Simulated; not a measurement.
**Li2SnH6O6: a single-point run**

The task is a single point on Li2SnH6O6 that gives the gradients at the nuclei.

Program: an electronic-structure code. Level of theory: DFT, PBE, plane-wave PAW, default files, scalar-relativistic. These are calculated values, not measurements.

1 further run of the same task is left out (it didn't finish).

### Step 1. The starting structure

It takes space group P2_1/c (No. 14, monoclinic). The conventional cell has a = 5.231 Å, b = 5.633 Å, c = 10.089 Å, α = 90.00°, β = 114.10°, γ = 90.00°. Li (site symmetry 1) is surrounded by 4 O at 1.96 to 2.08 Å. Around Sn (site symmetry -1) lie 6 O at 2.08 to 2.12 Å. Around H (site symmetry 1) lie 1 O at 0.99 Å. H (site symmetry 1) has 1 O at 0.98 Å as nearest neighbours. O (site symmetry 1) is surrounded by 1 H at 0.99 Å. O (site symmetry 1) has 1 H at 0.98 Å as nearest neighbours.

Coordinates:

```
Li Sn H O
1.0
     5.23100    0.00000    0.00000
     0.00000    5.63316    0.00000
    -4.11993    0.00000    9.20901
Li Sn H O
4 2 12 12
Direct
  0.06362 0.73047 0.65814
  0.06362 0.76953 0.15814
  0.93638 0.26953 0.34186
  0.93638 0.23047 0.84186
  0.50000 0.00000 0.00000
  0.50000 0.50000 0.50000
  0.00330 0.82247 0.87943
  0.00330 0.67753 0.37943
  0.99670 0.17753 0.12057
  0.99670 0.32247 0.62057
  0.33310 0.42072 0.06260
  0.33310 0.07928 0.56261
  0.66690 0.57928 0.93739
  0.66690 0.92072 0.43739
  0.55844 0.75298 0.23091
  0.55844 0.74702 0.73091
  0.44156 0.24702 0.76909
  0.44156 0.25298 0.26909
  0.11400 0.90636 0.83417
  0.11400 0.59364 0.33416
  0.88600 0.09364 0.16584
  0.88600 0.40636 0.66583
  0.25614 0.25835 0.04879
  0.25614 0.24165 0.54878
  0.74386 0.74165 0.95122
  0.74386 0.75835 0.45121
  0.41387 0.75437 0.13083
  0.41387 0.74563 0.63083
  0.58613 0.24563 0.86917
  0.58613 0.25437 0.36917
```

### Step 2. The calculation

input.yaml

```yaml
crystal:
  lattice:
    - [5.230996, 0.0, 0.0]
    - [0.0, 5.633155, 0.0]
    - [-4.119935, 0.0, 9.209007]
  atoms:
    - { symbol: Li, position: [0.063621, 0.730473, 0.658136] }
    - { symbol: Li, position: [0.063621, 0.769527, 0.158136] }
    - { symbol: Li, position: [0.936379, 0.269527, 0.341864] }
    - { symbol: Li, position: [0.936379, 0.230473, 0.841864] }
    - { symbol: Sn, position: [0.5, 0.0, 0.0] }
    - { symbol: Sn, position: [0.5, 0.5, 0.5] }
    - { symbol: H, position: [0.0033, 0.822473, 0.879428] }
    - { symbol: H, position: [0.0033, 0.677527, 0.379428] }
    - { symbol: H, position: [0.9967, 0.177527, 0.120572] }
    - { symbol: H, position: [0.9967, 0.322473, 0.620572] }
    - { symbol: H, position: [0.333097, 0.420724, 0.062605] }
    - { symbol: H, position: [0.333097, 0.079276, 0.562605] }
    - { symbol: H, position: [0.666903, 0.579276, 0.937395] }
    - { symbol: H, position: [0.666903, 0.920724, 0.437395] }
    - { symbol: H, position: [0.558444, 0.752984, 0.230914] }
    - { symbol: H, position: [0.558444, 0.747016, 0.730914] }
    - { symbol: H, position: [0.441556, 0.247016, 0.769086] }
    - { symbol: H, position: [0.441556, 0.252984, 0.269086] }
    - { symbol: O, position: [0.114001, 0.906357, 0.834165] }
    - { symbol: O, position: [0.114001, 0.593643, 0.334165] }
    - { symbol: O, position: [0.885999, 0.093643, 0.165835] }
    - { symbol: O, position: [0.885999, 0.406357, 0.665835] }
    - { symbol: O, position: [0.256144, 0.258353, 0.048785] }
    - { symbol: O, position: [0.256144, 0.241647, 0.548785] }
    - { symbol: O, position: [0.743856, 0.741647, 0.951215] }
    - { symbol: O, position: [0.743856, 0.758353, 0.451215] }
    - { symbol: O, position: [0.413872, 0.754367, 0.130827] }
    - { symbol: O, position: [0.413872, 0.745633, 0.630827] }
    - { symbol: O, position: [0.586128, 0.245633, 0.869173] }
    - { symbol: O, position: [0.586128, 0.254367, 0.369173] }
kpoints:
  mp_grid: { grid: [4, 4, 3] }
scf:
  occupations: { method: gaussian, width: 2.0 }
  max_iter: 75
hamiltonian:
  xc: pbe
  pseudopotentials: { kind: paw }
output:
  forces: true
  stress: true
  populations: true
  efg:
    quadrupole_moments_barn: { Li: -0.0401, Sn: -0.132, H: 0.00285783, O: -0.02558 }
    contact_densities: true
```

On the command line:

```console
dft run input.yaml --threads 1 --pin off --max-ram 2560MiB --backend cpu --events-out ev --progress --plain --runs-dir out
```

Q: Will this input give a usable result? If not, why, and what should change?

This run ends as converged, with warnings (gradients without spin orbit). That alone doesn't make the input a sound one.

The suspect setting: scf.occupations.method is gaussian; scf.occupations.width is 2.0. The width is far wider than usual, so occupations near the Fermi level are blurred and the entropy term grows.

To check: set scf.occupations.method to fermi_dirac and scf.occupations.width to 0.02.

Of two timed runs behind this (inputs of 30 atoms), the shorter took 60 s of wall time and the longer 68 s, on one thread of Arm Neoverse V1. The hosts were shared, and the program was a development build.
